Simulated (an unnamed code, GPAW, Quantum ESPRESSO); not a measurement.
**NiPt: 3 runs at one level of theory**

```
CELL_PARAMETERS angstrom
1.35360 0.78150 4.22965
-1.35360 0.78150 4.22965
0.00000 -1.56300 4.22965
ATOMIC_POSITIONS crystal
Pt 0.48181 0.51241 0.50315
Ni 0.01395 0.99185 0.98912
```

The cell comes from a database or a generator and needn't be the stable form of this composition.

Atoms were shifted at random by some hundredths of an Å from the given cell, which wasn't relaxed again for these runs.

Alike in all runs: task single point; functional PBEsol; k mesh 11 × 11 × 11; occupations fermi-dirac, width 0.05 eV; collinear spin, ferromagnetic start; no spin-orbit coupling. Pressure is positive in compression and, in plane waves, holds the error of the finite cutoff.

```tsv
program and potentials	plane-wave cutoff (eV)	notes	pressure (GPa)	net moment per atom (μB)	largest force (eV/Å)
unnamed code, all-electron LAPW, scalar-relativistic	-	-	-7.05	0.52	0.232
Quantum ESPRESSO, GBRV 1.5 PBEsol	612	17 valence electrons an atom on average	-7.66	0.52	0.232
GPAW, PAW data sets generated for this functional	600	16 valence electrons an atom on average; this data set often lies off other programs	-6.27	0.52	0.240
```

Force on atom 2 (Ni), eV/Å:

```json
{"program and potentials": "unnamed code, all-electron LAPW, scalar-relativistic", "x": "-0.190", "y": "-0.083", "z": "0.102"}
{"program and potentials": "Quantum ESPRESSO, GBRV 1.5 PBEsol", "x": "-0.190", "y": "-0.083", "z": "0.103"}
{"program and potentials": "GPAW, PAW data sets generated for this functional", "x": "-0.196", "y": "-0.086", "z": "0.108"}
```

The pressure spans -7.66 (Quantum ESPRESSO, GBRV 1.5 PBEsol) to -6.27 GPa (GPAW, PAW data sets generated for this functional), with all-electron results at -7.05. All agree on the net moment per atom. The state is the one that the start led to, which needn't be the lowest.

Differences between rows come from potentials, basis sets and numerical settings, since the functional is the same but for its coding. Runs on potential files found faulty are left out.

Wall time of the runs with 2 atoms in the input: PBEsol single point in the unnamed code, 4.1 min on 2 threads of Intel Xeon 6975P-C (Granite Rapids). The hosts were shared with other jobs. The unnamed code was a development build. The version of Quantum ESPRESSO was 7.5.
